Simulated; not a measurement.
# How far is PAW off for GdS?

```
CELL_PARAMETERS angstrom
0.00000 2.79560 2.79560
2.79560 0.00000 2.79560
2.79560 2.79560 0.00000
ATOMIC_POSITIONS crystal
Gd 0.00000 0.00000 0.00000
S 0.50000 0.50000 0.50000
```

Atoms are numbered in the order listed.

Structure from Materials Project entry mp-510402 (possibly hypothetical), not relaxed further.

Semilocal functionals without a Hubbard term describe localised f shells poorly; where the shell is localised, the real material differs.

Other magnetic orders may lie lower; this is the state that the run reached.

No spin–orbit coupling, which matters for the heavy atoms here.

Levels of theory: DFT, PBEsol, PAW with the program's default frozen-core files, scalar-relativistic; DFT, PBEsol, all-electron PAW with datasets made for the crystal, scalar-relativistic; DFT, PBEsol, all-electron LAPW, scalar-relativistic.

For PAW: a Γ-centred 10×10×10 k mesh, Fermi–Dirac smearing of 0.05 eV, cutoff 420 eV, spin-polarised from start moments Gd1 7 μB; the PAW files were made with PBE, and the program remakes their frozen cores for this functional. The crystal-made all-electron datasets (AE datasets) take a cutoff of 280 eV at this cell. LAPW targets a basis error of 0.25 meV/atom. The runs share mesh, smearing and spin set-up. Plane-wave (PAW) pressures include the program's estimate of the Pulay term.

Stress and pressure are positive in compression.

Levels count from the Fermi level.

```json
{"quantity": "pressure (GPa)", "PAW": "-3.12", "AE datasets": "-3.10", "LAPW": "-3.10"}
{"quantity": "moment of the cell (μB)", "PAW": "6.754", "AE datasets": "6.752", "LAPW": "6.752"}
{"quantity": "highest filled spin-up level at L (eV)", "PAW": "-4.379", "AE datasets": "-4.377", "LAPW": "-4.377"}
{"quantity": "lowest empty spin-up level at L (eV)", "PAW": "2.563", "AE datasets": "2.564", "LAPW": "2.564"}
{"quantity": "highest filled spin-up level at Γ (eV)", "PAW": "-0.048", "AE datasets": "-0.043", "LAPW": "-0.043"}
{"quantity": "highest filled spin-up level at X (eV)", "PAW": "-2.168", "AE datasets": "-2.165", "LAPW": "-2.165"}
{"quantity": "lowest empty spin-up level at X (eV)", "PAW": "2.114", "AE datasets": "2.121", "LAPW": "2.121"}
```

PAW's pressure differs from the LAPW value by -0.02 GPa.

Run times: 3 timed runs behind this (inputs of 2 atoms) took 20 to 71 s of wall time each, on one thread (processor not recorded). The program was a development build.
